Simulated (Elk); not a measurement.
Compton profiles of CaHg (Pm-3m)

```
CELL_PARAMETERS angstrom
3.75465 0.00000 0.00000
0.00000 3.75465 0.00000
0.00000 0.00000 3.75465
ATOMIC_POSITIONS crystal
Ca 0.00000 0.00000 0.00000
Hg 0.50000 0.50000 0.50000
```

Computed, not measured; unless marked otherwise by PBEsol, all-electron APW+lo in Elk 11.2.3 with local patches, scalar-relativistic. k mesh 8×8×8, Fermi-Dirac smearing of 0.054 eV, RKmax 7.5. Cell and positions are as listed in the database, not relaxed. The structure is one entry of a database and needn't be the stable phase.

The momentum density of the 28 electrons in bands (cores left out) is summed up to 8 bohr⁻¹ and integrated over planes: J(p) = ∬ ρ(p) d²p⊥, in electrons a cell per bohr⁻¹, impulse approximation, no correlation correction.

What are the directional profiles (Cartesian directions)?

```
p (bohr⁻¹)  J[100]  J[110]  J[111]
      0.00  10.461  10.723  10.814
      0.25  10.113  10.154  10.119
      0.50   8.976   8.599   8.473
      0.75   6.581   6.742   6.798
      1.00   5.520   5.557   5.558
      1.25   4.525   4.472   4.537
      1.50   3.451   3.458   3.432
      1.75   2.550   2.574   2.522
      2.00   1.863   1.862   1.869
      2.25   1.332   1.303   1.337
      2.50   0.873   0.892   0.892
      2.75   0.598   0.605   0.591
      3.00   0.423   0.414   0.415
      3.25   0.295   0.292   0.296
      3.50   0.211   0.215   0.215
      3.75   0.169   0.169   0.166
      4.00   0.145   0.143   0.143
```

How many electrons have |p| along the first direction under 4 bohr⁻¹?

Twice the area under J[100] is 26.39 (the cutoff trims the planes, and the coarse grid in p adds an error of a per cent or so) of 28; the rest lies at higher momentum, in the tails that orthogonality to the cores and any tightly bound shells give, or beyond the cutoff.

Caveats: no spin-orbit coupling on heavy atoms; this read-out of Elk was held against a second program or published values on a few crystals only; momentum cutoff trims the tails of tight shells; anisotropy of a metal carries mesh noise.

Cost: the Elk run behind this (2 atoms in its input, one SCF iteration) took 78 s on one thread of Arm Neoverse V2. The command was `OMP_NUM_THREADS=1 elk`. The host was shared with other jobs, which can slow a run.
